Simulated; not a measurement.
## Field gradients of AlHO2 from run to run

Cell of run 1: a computed structure from the Materials Project (it need not be an observed phase).

Space group Pnma (No. 62); a = 9.3871, b = 2.8380, c = 4.3860 Å.

| site | Wyckoff | site symmetry | x | y | z |
| --- | --- | --- | --- | --- | --- |
| Al | 4c | .m. | 0.3566 | 0.2500 | 0.4506 |
| H | 4c | .m. | 0.5909 | 0.2500 | 0.0894 |
| O9 | 4c | .m. | 0.6977 | 0.2500 | 0.7950 |
| O13 | 4c | .m. | 0.5547 | 0.2500 | 0.3042 |

One atom of each set is listed.

Relaxed positions (PBE, cell held):

Al (0.3573, 0.2500, 0.4497)
H (0.5931, 0.2500, 0.0855)
O9 (0.6962, 0.2500, 0.7997)
O13 (0.5553, 0.2500, 0.3027)

All runs are DFT with the program (plane waves and PAW, scalar-relativistic unless spin–orbit coupling is named, Γ-centred meshes, Fermi–Dirac smearing where given) in this cell.

Run 1: PBE, gradients read without the response of the cores, atoms as given; 420 eV, 3×8×5 k-points, smearing 0.02 eV.
Run 2: PBE, gradients read without the response of the cores, atoms relaxed; 420 eV, 3×8×5 k-points, smearing 0.02 eV.
Run 3: r2SCAN, gradients read without the response of the cores, at the relaxed atoms; 500 eV, 3×8×5 k-points, smearing 0.02 eV.
Run 4: PBEsol, gradients read without the response of the cores, at the relaxed atoms; 420 eV, 3×8×5 k-points, smearing 0.02 eV; the PAW files are those made for PBE.

```json
{"run": "1", "Al V_zz (η)": "-0.74 (0.95)", "H V_zz (η)": "2.69 (0.02)", "O9 V_zz (η)": "-3.04 (0.47)", "O13 V_zz (η)": "8.31 (0.12)"}
{"run": "2", "Al V_zz (η)": "?", "H V_zz (η)": "?", "O9 V_zz (η)": "?", "O13 V_zz (η)": "?"}
{"run": "3", "Al V_zz (η)": "-0.67 (0.94)", "H V_zz (η)": "2.19 (0.03)", "O9 V_zz (η)": "-2.84 (0.54)", "O13 V_zz (η)": "8.26 (0.11)"}
{"run": "4", "Al V_zz (η)": "-0.68 (0.92)", "H V_zz (η)": "2.37 (0.02)", "O9 V_zz (η)": "-2.76 (0.55)", "O13 V_zz (η)": "7.54 (0.13)"}
```

V_zz in 10²¹ V/m².

Task: Estimate the row of run 2.

Result: Al: -0.68 (0.95); H: 2.30 (0.02); O9: -2.86 (0.56); O13: 7.95 (0.12). It lies nearest to run 3, from whose tensors on these sites it differs by 0.32 at most (largest principal value of the difference, on O13). Taken one at a time, the functional (between the two that differ most) moves the tensors on these sites by up to 0.72 (largest principal value of the change, on O13), the positions of the atoms (as given or relaxed) by 0.39 (H).

In runs 1, 3, 4 the atoms aren't at the calculated equilibrium (largest force 0.30, 0.36, 0.28 eV/Å). The cell isn't the equilibrium one in runs 1, 2 (calculated pressure 8, 6 GPa), and the entry's cell may itself be off.

Run times: 4 timed runs behind this (inputs of 16 atoms) needed 7.6 to 44 s of wall time each, on one thread of Intel Xeon Platinum 8488C (Sapphire Rapids). Launch command: `dft run input.yaml --threads 1 --pin off --max-ram 3072MiB --backend cpu --events-out ev --progress --plain --runs-dir out`. The hosts were shared with other jobs. The program was a development build.
